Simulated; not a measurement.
# MgZnO₂: consecutive steps of a trajectory

The calculation used DFT PBE, scalar-relativistic, plane waves, PAW. The runs took a 420 eV cutoff, a Γ-centred 3×3×3 mesh and Fermi–Dirac smearing (0.069 eV). The mesh is coarse. No spin polarisation.

16 atoms, starting at 1.02 times the perfect crystal's volume (space group R-3m, the cell as given, not relaxed at this level); Langevin thermostat at 800 K (friction 0.02 fs⁻¹), fixed cell; 44 steps of 4 fs. The run is short and not equilibrated. The time step is on the long side.

Positions in Å, velocities in 0.01 Å/fs, forces in eV/Å; dE is the potential energy from the first frame shown.

```xyz
16
Lattice="0.0000 3.5377 4.9792 -3.0638 -1.7689 4.9792 3.0638 -1.7689 4.9792" Properties=species:S:1:pos:R:3:v100:R:3:forces:R:3 pbc="T T T" time_fs=60.00 dE_eV=0.0000 T_K=609
Mg    0.0485    0.0086    0.1800   -0.0672   -0.0164   -1.1192   -0.3844   -0.8603   -0.6277
Mg    0.0631   -1.9110    4.8801   -0.4284   -0.8488    0.7788   -0.0007    0.9547   -0.2871
Mg   -1.5582    0.8001    4.9621   -0.6031    0.3294    0.7051   -0.3198   -0.2857   -0.8574
Mg    1.5031    0.9734    4.8560   -0.1515   -0.0770    0.2714   -0.2419   -1.9267    1.3305
Zn   -0.1431    0.0608    7.3423   -0.4518    0.2892   -0.2361    0.4333   -0.9358    0.2228
Zn   -0.1763    1.8413    2.3840   -0.0386    0.0641    0.0462    0.3204   -0.2655    0.2059
Zn    1.7751   -0.7392    2.5563    0.4001    0.1702    0.0171   -0.5021   -0.5387   -0.1951
Zn   -1.3650   -0.9886    2.4332    0.1672   -0.2665    0.1164   -1.1501    0.1426   -0.2127
O    -0.0222   -0.2224    3.5515    0.4028   -0.4304    0.1305    0.7822    0.4948    1.4198
O    -0.1170   -1.9469    8.9944    0.5844   -0.0075    0.5086    0.4643    0.5224   -0.7451
O    -1.6574    0.7524    8.8283    0.5599   -0.7256    0.8372   -0.0956    1.4549   -1.6737
O     1.3688    0.5545    8.5035    0.3557    0.8995    0.2705    0.1155    1.0433    1.6160
O    -0.0541    0.0947   11.0802   -0.7055    0.2408   -0.7601    0.3364   -1.3065    0.9055
O    -0.0787    1.5703    6.1171    0.4556   -0.3182   -0.7549   -0.0913    0.9626   -1.0738
O     1.5063   -0.9988    6.2196   -0.4743   -0.0378   -0.2196   -0.1004   -0.3329   -0.6138
O    -1.5149   -1.0016    6.1350   -0.0673    0.7842   -0.5210    0.4343    0.8767    0.5862
16
Lattice="0.0000 3.5377 4.9792 -3.0638 -1.7689 4.9792 3.0638 -1.7689 4.9792" Properties=species:S:1:pos:R:3:v100:R:3:forces:R:3 pbc="T T T" time_fs=64.00 dE_eV=0.0545 T_K=609
Mg    0.0465    0.0062    0.1349   -0.0335   -0.1141   -1.1018   -0.3992   -0.9648   -0.2347
Mg    0.0479   -1.9399    4.9046   -0.3243   -0.5482    0.4074    0.1127    1.5677   -0.7325
Mg   -1.5785    0.8078    4.9909   -0.4041    0.0606    0.7183   -0.1621   -0.2248   -1.1191
Mg    1.4981    0.9579    4.8739   -0.1007   -0.7205    0.6147   -0.2917   -2.1787    1.2369
Zn   -0.1595    0.0705    7.3336   -0.3543    0.1984   -0.1937    0.7796   -0.8469    0.4690
Zn   -0.1758    1.8418    2.3899    0.0597   -0.0464    0.2465    0.1297   -0.4625    0.2294
Zn    1.7909   -0.7334    2.5571    0.3810    0.1232    0.0289   -0.6770   -0.4554   -0.1475
Zn   -1.3619   -0.9983    2.4362   -0.0052   -0.2109    0.0319   -0.9057    0.3441   -0.2214
O    -0.0133   -0.2397    3.5562    0.0394   -0.4261    0.0717    0.7539    0.5471    1.1472
O    -0.0939   -1.9403    9.0008    0.5517    0.3466   -0.2218    0.3116    0.6156   -1.0286
O    -1.6406    0.7282    8.8529    0.2706   -0.4498    0.3479   -0.1617    1.7148   -2.0704
O     1.3890    0.5963    8.5319    0.6507    1.1572    1.1017    0.0543    0.7498    1.2089
O    -0.0829    0.1000   11.0501   -0.7149   -0.0219   -0.6703    0.4874   -1.6829    1.5159
O    -0.0602    1.5652    6.0905    0.4369    0.0781   -0.5320   -0.3585    1.0851   -0.7081
O     1.4798   -1.0017    6.2042   -0.8171   -0.1017   -0.5180    0.1601   -0.2927   -0.3485
O    -1.5145   -0.9618    6.1124    0.0532    1.1548   -0.5814    0.1668    0.4845    0.8037
16
Lattice="0.0000 3.5377 4.9792 -3.0638 -1.7689 4.9792 3.0638 -1.7689 4.9792" Properties=species:S:1:pos:R:3:v100:R:3:forces:R:3 pbc="T T T" time_fs=68.00 dE_eV=-0.0054 T_K=595
Mg    0.0448   -0.0008    0.0943   -0.0552   -0.2354   -0.9161   -0.4472   -0.9463   -0.0625
Mg    0.0361   -1.9486    4.9095   -0.2631    0.1265   -0.1757    0.1696    1.7272   -0.8905
Mg   -1.5925    0.8057    5.0128   -0.2811   -0.1444    0.3568   -0.0304    0.0750   -1.3339
Mg    1.5008    0.9214    4.8990    0.2273   -1.0726    0.6140   -0.4108   -1.7764    0.8908
Zn   -0.1756    0.0779    7.3269   -0.4423    0.1755   -0.1346    1.0436   -0.6829    0.6377
Zn   -0.1730    1.8401    2.3989    0.0732   -0.0432    0.2049   -0.0112   -0.5483    0.2707
Zn    1.8037   -0.7265    2.5598    0.2567    0.2192    0.1011   -0.8289   -0.4861   -0.2565
Zn   -1.3634   -1.0021    2.4384   -0.0662    0.0268    0.0769   -0.7248    0.4508   -0.2932
O    -0.0056   -0.2564    3.5601    0.3362   -0.4005    0.0974    0.6914    0.6202    0.8996
O    -0.0790   -1.9136    8.9875    0.1958    0.9632   -0.4479    0.3140    0.4046   -1.0536
O    -1.6304    0.7100    8.8500    0.2427   -0.4837   -0.4876   -0.1648    1.5446   -2.0178
O     1.4182    0.6423    8.5710    0.8052    1.1108    0.8012    0.0403    0.4932    0.7824
O    -0.1057    0.0911   11.0240   -0.4130   -0.4209   -0.5884    0.5739   -1.6849    1.9123
O    -0.0417    1.5709    6.0639    0.4602    0.2089   -0.7547   -0.5777    1.0889   -0.3189
O     1.4456   -0.9987    6.1860   -0.8581    0.2582   -0.3645    0.4364   -0.2230   -0.1148
O    -1.5195   -0.9129    6.0908   -0.3326    1.2272   -0.4832   -0.0732   -0.0565    0.9483
16
Lattice="0.0000 3.5377 4.9792 -3.0638 -1.7689 4.9792 3.0638 -1.7689 4.9792" Properties=species:S:1:pos:R:3:v100:R:3:forces:R:3 pbc="T T T" time_fs=72.00 dE_eV=-0.1392 T_K=680
Mg    0.0430   -0.0161    0.0546   -0.0372   -0.5233   -1.0625   -0.4950   -0.8531    0.0295
Mg    0.0216   -1.9395    4.9031   -0.4579    0.3016   -0.1288    0.2230    1.3704   -0.6995
Mg   -1.6112    0.7979    5.0282   -0.6397   -0.2017    0.3984    0.1911    0.5692   -1.5273
Mg    1.5123    0.8760    4.9267    0.3274   -1.1436    0.7334   -0.6556   -1.1463    0.4713
Zn   -0.1931    0.0814    7.3231   -0.4267    0.0068   -0.0567    1.2560   -0.4664    0.6844
Zn   -0.1707    1.8385    2.4032    0.0405   -0.0381    0.0168   -0.1378   -0.5929    0.3659
Zn    1.8159   -0.7186    2.5613    0.3480    0.1727   -0.0295   -0.9591   -0.5672   -0.3313
Zn   -1.3669   -1.0057    2.4374   -0.0980   -0.2046   -0.1251   -0.4977    0.5477   -0.3371
O     0.0078   -0.2681    3.5656    0.3187   -0.1834    0.1444    0.5312    0.6565    0.6334
O    -0.0651   -1.8770    8.9734    0.4995    0.8190   -0.2597    0.3358    0.0196   -1.0776
O    -1.6154    0.7003    8.8271    0.5066   -0.0359   -0.6151   -0.1632    1.2430   -1.6581
O     1.4428    0.6854    8.6098    0.4344    1.0203    1.0953    0.1203    0.2926    0.4511
O    -0.1232    0.0593   11.0198   -0.4549   -1.0990    0.3760    0.6582   -1.0821    1.8737
O    -0.0253    1.5828    6.0344    0.3394    0.3780   -0.6735   -0.7579    1.0088    0.0363
O     1.4184   -0.9902    6.1683   -0.4854    0.1646   -0.4969    0.5847   -0.2387    0.0834
O    -1.5315   -0.8603    6.0810   -0.2870    1.3163    0.0016   -0.2340   -0.7611    1.0018
16
Lattice="0.0000 3.5377 4.9792 -3.0638 -1.7689 4.9792 3.0638 -1.7689 4.9792" Properties=species:S:1:pos:R:3:v100:R:3:forces:R:3 pbc="T T T" time_fs=76.00 dE_eV=-0.2294 T_K=676
Mg    0.0417   -0.0386    0.0105   -0.0327   -0.5948   -1.1292   -0.5620   -0.7826    0.2008
Mg    0.0071   -1.9223    4.8986   -0.2616    0.5169   -0.0754    0.2809    0.8965   -0.4387
Mg   -1.6340    0.7895    5.0415   -0.4754   -0.1790    0.2526    0.4804    1.1082   -1.7057
Mg    1.5245    0.8297    4.9560    0.2580   -1.1268    0.6985   -0.9302   -0.5586    0.0499
Zn   -0.2085    0.0790    7.3224   -0.3411   -0.1222    0.0232    1.4625   -0.2355    0.7036
Zn   -0.1649    1.8366    2.4020    0.2424   -0.0565   -0.0735   -0.3283   -0.6537    0.5710
Zn    1.8298   -0.7122    2.5614    0.3410    0.1475    0.0357   -1.1377   -0.6384   -0.3163
Zn   -1.3754   -1.0107    2.4337   -0.3209   -0.0427   -0.0601   -0.1919    0.6551   -0.2950
O     0.0244   -0.2748    3.5723    0.4871   -0.1415    0.1564    0.3495    0.7165    0.3638
O    -0.0458   -1.8540    8.9638    0.4580    0.3087   -0.2281    0.2721   -0.1823   -1.1612
O    -1.6022    0.7133    8.7988    0.1555    0.6344   -0.7403   -0.1250    0.8310   -1.1873
O     1.4580    0.7260    8.6639    0.3474    0.9797    1.5697    0.2862    0.0433    0.0829
O    -0.1416    0.0128   11.0443   -0.4545   -1.1283    0.8082    0.7468   -0.2735    1.5396
O    -0.0160    1.5942    6.0156    0.1141    0.1781   -0.2390   -0.8387    0.9063    0.2597
O     1.4086   -0.9748    6.1484   -0.0048    0.5959   -0.4714    0.5752   -0.3413    0.3296
O    -1.5397   -0.8148    6.0842   -0.1319    0.8731    0.1560   -0.3398   -1.4910    1.0032
16
Lattice="0.0000 3.5377 4.9792 -3.0638 -1.7689 4.9792 3.0638 -1.7689 4.9792" Properties=species:S:1:pos:R:3:v100:R:3:forces:R:3 pbc="T T T" time_fs=80.00 dE_eV=-0.2151 T_K=741
Mg    0.0381   -0.0594   -0.0289   -0.1514   -0.4402   -0.8225   -0.6266   -0.7106    0.3996
Mg   -0.0021   -1.9023    4.8904   -0.1954    0.4599   -0.3120    0.2835    0.5480   -0.1907
Mg   -1.6487    0.7874    5.0437   -0.2428    0.1027   -0.1456    0.7020    1.4574   -1.7272
Mg    1.5424    0.7816    4.9874    0.6127   -1.2341    0.8461   -1.2662    0.0263   -0.2667
Zn   -0.2225    0.0749    7.3259   -0.3512   -0.0785    0.1490    1.5923   -0.0551    0.6602
Zn   -0.1553    1.8317    2.4028    0.2335   -0.1913    0.1190   -0.4714   -0.7304    0.7665
Zn    1.8449   -0.7070    2.5624    0.4096    0.1105    0.0096   -1.3875   -0.7240   -0.4032
Zn   -1.3870   -1.0133    2.4345   -0.2518   -0.0856    0.0973    0.0803    0.7040   -0.2986
O     0.0413   -0.2812    3.5776    0.3341   -0.1656    0.0834    0.1633    0.8242    0.1622
O    -0.0355   -1.8342    8.9438    0.0711    0.6752   -0.7640    0.3730   -0.2440   -1.1019
O    -1.6062    0.7385    8.7655   -0.3377    0.5828   -0.8744    0.0144    0.4839   -0.7630
O     1.4720    0.7607    8.7329    0.3651    0.7230    1.8333    0.3935   -0.2175   -0.3042
O    -0.1589   -0.0316   11.0798   -0.3995   -1.0073    0.9186    0.8408    0.4149    1.1425
O    -0.0136    1.6030    6.0120    0.0107    0.2473    0.0703   -0.8070    0.7940    0.3548
O     1.4134   -0.9443    6.1239    0.2298    0.8940   -0.7112    0.4646   -0.6077    0.6587
O    -1.5500   -0.7847    6.0910   -0.3844    0.5725    0.1744   -0.3488   -1.9632    0.9111
16
Lattice="0.0000 3.5377 4.9792 -3.0638 -1.7689 4.9792 3.0638 -1.7689 4.9792" Properties=species:S:1:pos:R:3:v100:R:3:forces:R:3 pbc="T T T" time_fs=84.00 dE_eV=-0.1403 T_K=656
Mg    0.0371   -0.0760   -0.0501    0.0994   -0.3765   -0.2307   -0.6540   -0.5830    0.5386
Mg   -0.0140   -1.8898    4.8797   -0.4000    0.1539   -0.2080    0.3005    0.4087    0.0335
Mg   -1.6537    0.7997    5.0326    0.0016    0.5073   -0.3927    0.7872    1.3842   -1.5180
Mg    1.5611    0.7334    5.0243    0.3005   -1.1243    0.9758   -1.5403    0.6197   -0.5607
Zn   -0.2359    0.0744    7.3344   -0.3178    0.0562    0.2755    1.6386   -0.0003    0.5197
Zn   -0.1429    1.8209    2.4090    0.3833   -0.3540    0.1937   -0.5326   -0.8294    0.8938
Zn    1.8587   -0.7061    2.5663    0.2736   -0.0679    0.1797   -1.6542   -0.8200   -0.5880
Zn   -1.3970   -1.0145    2.4379   -0.2417    0.0258    0.0720    0.2508    0.7392   -0.3492
O     0.0608   -0.2866    3.5763    0.6159   -0.0877   -0.1562   -0.0404    0.9492    0.0753
O    -0.0378   -1.8114    8.9122   -0.1496    0.4672   -0.7794    0.6851   -0.2019   -0.7920
O    -1.6086    0.7663    8.7307    0.2260    0.7869   -0.8172    0.0914    0.2847   -0.3667
O     1.4879    0.7876    8.8047    0.4320    0.5944    1.7065    0.4041   -0.4543   -0.6952
O    -0.1690   -0.0701   11.1224   -0.1023   -0.8657    1.1625    0.8665    0.8723    0.7323
O    -0.0210    1.6134    6.0168   -0.3585    0.2498    0.1699   -0.6337    0.6141    0.3708
O     1.4221   -0.9211    6.0989    0.1883    0.2227   -0.4895    0.3244   -0.9743    1.0728
O    -1.5636   -0.7720    6.1001   -0.2921    0.0579    0.2462   -0.2934   -2.0088    0.6333
```

**Question.** What is the next frame? The thermostat's random kicks make it one of many possible.

**Answer.**
```xyz
16
Lattice="0.0000 3.5377 4.9792 -3.0638 -1.7689 4.9792 3.0638 -1.7689 4.9792" Properties=species:S:1:pos:R:3:v100:R:3:forces:R:3 pbc="T T T" time_fs=88.00 dE_eV=-0.0643 T_K=623
Mg    0.0461   -0.0947   -0.0533    0.3502   -0.5447    0.0739   -0.6675   -0.3873    0.5554
Mg   -0.0271   -1.8834    4.8695   -0.2464    0.1621   -0.2901    0.3847    0.3960    0.1862
Mg   -1.6531    0.8193    5.0156    0.0210    0.4404   -0.4297    0.7314    0.9909   -1.1902
Mg    1.5656    0.6926    5.0640   -0.0726   -0.8815    0.9843   -1.4901    1.0974   -0.9143
Zn   -0.2469    0.0756    7.3456   -0.2310    0.0051    0.2777    1.6841   -0.0276    0.3446
Zn   -0.1321    1.8084    2.4160    0.1586   -0.2704    0.1607   -0.5359   -0.9682    1.0097
Zn    1.8665   -0.7078    2.5694    0.1056   -0.0209   -0.0273   -1.9329   -0.9426   -0.8222
Zn   -1.4069   -1.0134    2.4383   -0.2481    0.0317   -0.0530    0.3487    0.8242   -0.3797
O     0.0868   -0.2869    3.5702    0.6552    0.0813   -0.1467   -0.2839    1.0364    0.0879
O    -0.0463   -1.7974    8.8680   -0.2239    0.2661   -1.3471    1.1169    0.0476   -0.1017
O    -1.5940    0.7973    8.6922    0.4930    0.7488   -1.0555    0.0048    0.1787    0.0801
O     1.5075    0.8032    8.8692    0.5368    0.1665    1.4767    0.3061   -0.6200   -1.0491
O    -0.1695   -0.1013   11.1753    0.0706   -0.6705    1.4135    0.7917    1.0598    0.1863
O    -0.0312    1.6287    6.0189   -0.1225    0.4832   -0.0631   -0.3925    0.3329    0.4008
O     1.4324   -0.9192    6.0827    0.3145   -0.1636   -0.2746    0.2145   -1.2901    1.4520
O    -1.5662   -0.7789    6.1144    0.1658   -0.3662    0.4101   -0.2798   -1.7281    0.1542
```

Wall time of the runs with 16 atoms in the input: PBE single point, 2.4 s; PBE dynamics run, 1.8 min. They ran on 4 threads (processor not recorded). Launch command: `dft run input.yaml --threads 4 --pin off --max-ram 5120MiB --backend cpu --events-out ev --progress --plain --runs-dir out`. Each time covers all that its run computed. The program was a development build.
